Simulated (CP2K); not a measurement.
Runs of CP2K 2026.2 on BiO. Symmetry: R3m, No. 160, trigonal system. The conventional cell has a = 4.000 Å, b = 4.000 Å, c = 9.367 Å, α = 90.00°, β = 90.00°, γ = 120.00°. Bi (site symmetry 3m) is surrounded by 4 O at 2.41 to 2.44 Å. O (site symmetry 3m) has 4 Bi at 2.41 to 2.44 Å as nearest neighbours. The cell comes from a database or a generator and needn't be the stable form of this composition.

```csv
task,level,potentials or basis,cell,k mesh,smearing,EPS_DEFAULT,NGRIDS,EXTRAPOLATION,optimiser,most steps,gap on the mesh (eV),pressure (GPa),relaxed volume (Å³/atom),largest force (eV/Å)
relaxation of cell and atoms,PBEsol,"POTENTIAL_UZH Bi GTH-PBE-q5, O GTH-PBE-q6; TZVP-MOLOPT-PBE-GTH basis",relaxed,6 × 6 × 6,fermi-dirac 0.01 eV,1.0E-9,5,USE_PREV_P,BFGS,40,none,0.0,21.76,0.03
band structure,LDA,"GTH_POTENTIALS Bi GTH-PADE-q5, O GTH-PADE-q6; TZVP-MOLOPT-PBE-GTH basis",as given,8 × 8 × 8,fermi-dirac 0.05 eV,1.0E-9,5,-,-,-,none,-3.3,-,(b)
single point,PBEsol,"POTENTIAL_UZH Bi GTH-PBE-q5, O GTH-PBE-q6; TZVP-MOLOPT-PBE-GTH basis",as given,8 × 8 × 8,fermi-dirac 0.05 eV,1.0E-10,4,-,-,-,none,0.2,-,0.06
band structure,PBE,"POTENTIAL_UZH Bi GTH-PBE-q5, O GTH-PBE-q6; TZVP-MOLOPT-PBE-GTH basis",as given,8 × 8 × 8,fermi-dirac 0.05 eV,1.0E-10,4,-,-,-,none,1.9,-,0.02
relaxation of cell and atoms,LDA,"GTH_POTENTIALS Bi GTH-PADE-q5, O GTH-PADE-q6; TZVP-MOLOPT-PBE-GTH basis",relaxed,6 × 6 × 6,fermi-dirac 0.1 eV,1.0E-10,5,USE_PREV_P,BFGS,40,none,0.0,20.81,0.02
relaxation of cell and atoms,LDA,"GTH_POTENTIALS Bi GTH-PADE-q5, O GTH-PADE-q6; TZVP-MOLOPT-PBE-GTH basis",relaxed,6 × 6 × 6,fermi-dirac 0.0259 eV,1.0E-10,4,USE_PREV_P,BFGS,40,none,0.0,20.80,0.01
band structure,r2SCAN,"POTENTIAL_UZH Bi GTH-SCAN-q5, O GTH-SCAN-q6; TZVP-MOLOPT-SCAN-GTH basis",as given,8 × 8 × 8,fermi-dirac 0.05 eV,1.0E-9,4,-,-,-,none,(a),-,0.02
```

Alike in all rows: no spin polarisation.

Estimate the missing entries.

(a) -2.6; (b) 0.05.

Caveats: spin-orbit coupling is left out, which moves the levels of the heavy elements; the basis of atomic orbitals isn't converged, which shifts pressures, moduli and gaps; an odd number of electrons without spin polarisation forces a metal; a magnetic or distorted state may lie lower; the potentials were made for another functional, which shifts forces and pressure (some runs).

A k mesh can miss the band edges, and the runs leave out spin-orbit coupling on Bi.

A gap of «none» marks a metal or a gap under the smearing width.

Not every run made on this cell is shown here.

Wall times with 2 atoms in the input: LDA band structure, 27 s; PBE band structure, 36 s; PBEsol single point, 36 s; r2SCAN band structure, 2.4 min; PBEsol cell relaxation, 3.4 min; LDA cell relaxation (2 runs), 79 s to 11 min each. They ran on one thread of AMD EPYC 7571 or Arm Neoverse V2. Launch command of the longest: `OMP_NUM_THREADS=1 cp2k.psmp -i bio_vcrelax.inp -o bio_vcrelax.out`. The times give a sense of scale, and aren't a controlled comparison. The hosts were shared, so the times are rough.
